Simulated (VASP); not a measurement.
Here is a VASP 6.6.1 calculation.

Contents of INCAR:

```
SYSTEM = CsBr
PREC = Accurate
ENCUT = 520
EDIFF = 1E-6
ISMEAR = 0
SIGMA = 0.05
LREAL = .FALSE.
LASPH = .TRUE.
NELM = 80
ALGO = Normal
ISIF = 2
LWAVE = .FALSE.
LCHARG = .TRUE.
GGA = CA
LELF = .TRUE.
LVHAR = .TRUE.
NBANDS = 15
```

File KPOINTS:

```
Automatic mesh
0
G
  6 6 6
  0 0 0
```

File POSCAR:

```
CsBr
1.0
    4.1574200000      0.0000000000      0.0000000000
    0.0000000000      4.1574200000      0.0000000000
    0.0000000000      0.0000000000      4.4145800000
Cs Br
1 1
Direct
    0.0000000000      0.0000000000      0.0000000000
    0.5000000000      0.5000000000      0.5000000000
```

Potentials or basis: VASP PAW LDA potentials, release 64 (Cs_sv, Br).

Launch:

```sh
$ cat potpaw_LDA.64/Cs_sv/POTCAR potpaw_LDA.64/Br/POTCAR > POTCAR
$ mpirun -np 1 vasp_std > vasp.out
```

(1) Predict the pressure.

(2) Estimate the band gap on the k mesh.

## Answers

(1) -1.2 GPa.

(2) 4.11 eV, direct.

Caveat: spin-orbit coupling is left out, which moves the levels of the heavy elements.

Time and hardware: the LDA single point behind this (2 atoms in its input) took 16 s of wall time on one MPI rank of Intel Xeon 6975P-C (Granite Rapids). The host was shared with other jobs.
